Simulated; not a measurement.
NbRe under pressure

Method: DFT PBE, scalar-relativistic, plane waves, PAW. Settings: 420 eV cutoff, 16×16×10 k-mesh, Gaussian smearing of 0.10 eV, no spin polarisation.

Reference structure (relaxed):

```yaml
crystal:
  lattice:
    - [1.59283, -2.27061, 0.00000]
    - [1.59283, 2.27061, 0.00000]
    - [0.00000, 0.00000, 4.51087]
  atoms:
    - { symbol: Nb, position: [0.00000, 0.00000, 0.00000] }
    - { symbol: Re, position: [0.50000, 0.50000, 0.50000] }
```

Cell and atoms are relaxed at each pressure within the symmetry of the start, at zero temperature, so transitions that lower the symmetry aren't seen. The k-mesh given is that at zero pressure and may differ at others. a, b and c are the lengths of the cell vectors above. ΔH is E + PV over the energy at zero pressure.

Spin–orbit coupling is left out, which can shift energies with elements as heavy as these.

```
P (GPa) V (Å³/atom) V/V0  a (Å) b (Å) c (Å)  α (°)  β (°)  γ (°)  ΔH (eV/atom)
     -2        16.44  1.008  2.781  2.781  4.521   90.0   90.0  109.9        -0.204
      0        16.31  1.000  2.774  2.774  4.511   90.0   90.0  109.9         0.000
      2        16.19  0.993  2.766  2.766  4.501   90.0   90.0  109.9         0.203
      5        16.02  0.982  2.756  2.756  4.486   90.0   90.0  109.9         0.504
     10        15.75  0.965  2.739  2.739  4.463   90.0   90.0  109.9         1.000
     20        15.27  0.936  2.710  2.710  4.422   90.0   90.0  109.9         1.968
     40        14.49  0.888  2.661  2.661  4.352   90.0   90.0  109.8         3.824
```

Time and hardware: 7 of the runs behind this (inputs of 2 atoms) took 44 to 74 s of wall time each (median 56 s), on one thread (processor not recorded). Among them: PBE cell relaxation, 74 s. The program was a development build.
